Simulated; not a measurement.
Crystal: EuS.

```
Eu S
1.0
     0.00000    2.97850    2.97850
     2.97850    0.00000    2.97850
     2.97850    2.97850    0.00000
Eu S
1 1
Direct
  0.00000 0.00000 0.00000
  0.50000 0.50000 0.50000
```

| Item | Value |
| --- | --- |
| Program | unnamed code |
| Task | relaxation of cell and atoms |
| Functional | BLYP |
| Dispersion | D3(BJ) |
| Potentials or basis | built-in PAW |
| Cutoff | 420 eV (not typed: the program's choice for these potentials) |
| k mesh | 8 × 8 × 8 |
| Occupations | fermi-dirac, width 0.05 eV |
| Spin | collinear spin, ferromagnetic start |
| Starting moments | [7.0, 0.0] μB |

At the start: volume 26.42 Å³/atom.

**Question.** Where does the relaxation end?

**Answer.** It ends after 5 steps and the volume is 24.19 Å³/atom (-8.5 %); space group Fm-3m (No. 225, to 0.05 Å); moment 6.94 μB per cell.

The path:
| step | energy change (eV) | largest force (eV/Å) | volume (Å³) |
| --- | --- | --- | --- |
| 1 | 0.0000 | 0.0000 | 52.85 |
| 2 | -0.0586 | 0.0000 | 47.07 |
| 3 | -0.0641 | 0.0000 | 48.57 |
| 4 | -0.0643 | 0.0000 | 48.38 |
| 5 | -0.0625 | 0.0000 | 48.38 |

Final structure:
```xyz
2
Lattice="0.0000 2.8921 2.8921 2.8921 0.0000 2.8921 2.8921 2.8921 0.0000" Properties=species:S:1:pos:R:3 pbc="T T T"
Eu    0.0000    0.0000    0.0000
S     2.8921    2.8921    2.8921
```

Caveat: the plane-wave basis is chosen anew once the cell has moved, so the energies of steps on either side of that aren't comparable; a cell with one magnetic atom can't hold antiferromagnetic order, which such compounds often take; without U or exact exchange the f levels are misplaced, which can close gaps and shift moments and volumes; the PAW data sets come from PBE, with cores solved anew for the run's functional, which leaves a small shift of forces and pressure.

Timing: the BLYP+D3(BJ) cell relaxation behind this (2 atoms in its input) took 10 s (wall time) on 2 threads of Arm Neoverse V1, with a peak memory of 0.37 GiB. Launch command: `dft run input.yaml --threads 2 --pin off --max-ram 5120MiB --backend cpu --events-out ev --progress --plain --runs-dir out`. The host was shared, so the time is rough. The program was a development build.
